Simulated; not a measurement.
## Li on a Zn site in ZnO, calculated

All numbers are calculated (PBEsol, collinear spin where a state has unpaired electrons to hold, no spin-orbit coupling; PAW set soft_2, 420 eV, k-mesh 2×2×2 shifted by half a step), not measured.

The relaxed host crystal (Kohn–Sham gap 0.70 eV over the whole zone):

```yaml
crystal:
  lattice:
    - [3.23052, 0.00000, 0.00000]
    - [-1.61526, 2.79771, 0.00000]
    - [0.00000, 0.00000, 5.21394]
  atoms:
    - { symbol: Zn, position: [0.66667, 0.33333, 0.50064] }
    - { symbol: Zn, position: [0.33333, 0.66667, 0.00064] }
    - { symbol: O, position: [0.66667, 0.33333, 0.87967] }
    - { symbol: O, position: [0.33333, 0.66667, 0.37967] }
```

Supercell of 36 atoms, rows of the matrix [[1,-1,-1],[-2,-1,-1],[1,2,-1]] times the cell vectors; Li on a Zn site at (0.667, 0.333, 0.501) in fractions of the cell above. Atoms are relaxed at the host's cell; charged cells sit in a uniform background.

The defect was relaxed in the charges 0, -1. Distances from the Li atom (Å), by shell of the perfect crystal:

| shell | perfect crystal | state A | state B |
| --- | --- | --- | --- |
| 4 O | 1.97 | 1.97 | 1.98 |
| 12 Zn | 3.22 (3.21 to 3.23) | 3.18 (3.16 to 3.20) | 3.18 (3.16 to 3.20) |
| 1 O | 3.24 | 3.27 | 3.27 |

| state | moment of the cell (μB) | moment on Li (μB) | gap of the cell on the mesh (eV) | carriers |
| --- | --- | --- | --- | --- |
| A | 0.00 | 0.00 | 2.07 | none in the bands |
| B | 0.00 | 0.00 | 0.00 | in a band of the host or near its edge |

On this mesh the host's own supercell has a gap of 1.98 eV.

**Question.** Which state has which charge?

**Answer.** A has charge -1; B has charge 0.

**Question.** What do these numbers say about the valence and the carriers?

**Answer.** At charge 0 a carrier lies in a band of the host or at its edge (levels aligned by the semicore states), so it isn't shown to be bound to the defect (semilocal functionals spread carriers too far and can miss a bound one), and no level is taken from that state.

No formation energy is given, since the neutral cell holds a carrier in a band.

Caveats: at charge 0: bands were filled unevenly over the k points at some point of the run, net starting moment lost, the odd electron ends without a moment, so a state with one unpaired electron may lie lower; semilocal functionals make gaps too small, which shifts levels too; small supercell, so energies and levels can be off by tenths of an eV; the atoms kept the symmetry of the start, so a distorted state could lie lower.

Time and hardware: 6 of the runs behind this took 2.6 to 92 s of wall time each (median 19 s), on 8 threads of Arm Neoverse N1. Of these: PBEsol cell relaxation (4 atoms), 6.4 s; PBEsol single point (36 atoms), 12 s; PBEsol phonon run, 42 s; PBEsol relaxation (2 runs, 36 atoms), 26 to 92 s each. Launch command: `dft run input.yaml --threads 8 --pin off --max-ram 16384MiB --backend cpu --events-out ev --progress --plain --runs-dir out`. The times give a sense of scale, and aren't a controlled comparison. The machines were shared with other jobs. The program was a development build.
